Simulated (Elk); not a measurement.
## V L2,3-edge absorption of VIr

```
CELL_PARAMETERS angstrom
2.74700 0.00000 0.00000
0.00000 2.74700 0.00000
0.00000 0.00000 3.63273
ATOMIC_POSITIONS crystal
V 0.50000 0.50000 0.50000
Ir 0.00000 0.00000 0.00000
```

Atom numbers follow the list: V1, Ir2.

Structure from Materials Project entry mp-1281 (possibly hypothetical), not relaxed further.

Theory: DFT, PBE, all-electron APW+lo, Dirac cores, scalar-relativistic bands with second-variational spin-orbit coupling in Elk 11.2.3 with local patches.

Settings: a Γ-centred 12×12×9 k mesh, Fermi–Dirac smearing of 0.272 eV, R·Kmax = 8 on the mean sphere radius, lmax = 10, no spin polarisation; no run of a second program bears this one out, and levels, gaps and moments can depend on Elk's basis and start; Elk's second-variational spin–orbit coupling lacks p1/2 local orbitals, so p splittings of heavy atoms come out low, by 10 to 20 %.

The V 2p shell is put among the bands by a local orbital, and Im ε is summed over dipole transitions between independent particles: no core hole and no many-body shifts, Lorentzian width 0.27 eV, then smoothed by a Gaussian of σ = 0.45 eV. The mean is that of the xx, yy and zz components. Energies count from the threshold (the core level to the lowest empty state), 495 eV on the Kohn–Sham scale; measured edges lie higher. Transitions from the deeper spin–orbit partner start 7.0 eV higher, and overlap the range shown. Heights depend on the basis, and the smearing of the occupations adds weight just under the threshold. Peak positions grow less certain, by 1 to 2 eV, past some 12 eV over an onset, and fine ripples come from the finite k mesh.

Intensity scaled to 100 at the maximum of the mean:

```csv
E − threshold (eV),mean,E ∥ x,E ∥ y,E ∥ z
-1.5,5,5,5,5
-0.9,11,12,12,11
-0.3,25,25,25,24
0.2,46,46,46,47
0.8,75,72,72,81
1.4,97,93,93,104
1.9,99,98,98,100
2.5,81,83,83,79
3.1,51,52,52,49
3.7,32,32,32,31
4.2,24,24,24,24
4.8,20,20,20,20
5.4,17,17,17,17
6.0,17,17,17,17
6.5,20,20,20,20
7.1,28,27,27,29
7.7,40,39,39,43
8.2,51,50,50,55
8.8,56,55,55,57
9.4,54,54,54,54
10.0,41,41,41,40
10.5,27,29,29,25
11.1,22,23,23,19
11.7,19,21,21,17
12.2,18,19,19,16
12.8,18,18,18,16
13.4,18,18,18,17
14.0,17,17,17,18
14.5,17,16,16,18
15.1,17,16,16,18
15.7,17,17,17,19
16.2,18,17,17,19
16.8,16,16,16,16
17.4,14,14,14,13
18.0,13,13,13,12
```

(1) List the distinct peaks of the mean spectrum (prominence of 5 units or more within this range), on the full energy grid.

## Answers

(1) 1.7 eV (100), 9.0 eV (56).

The Elk run behind this (2 atoms in its input) took 23 min of wall time on one thread of Arm Neoverse N1. Command: `OMP_NUM_THREADS=1 elk`. The host was shared with other jobs, which can slow a run.
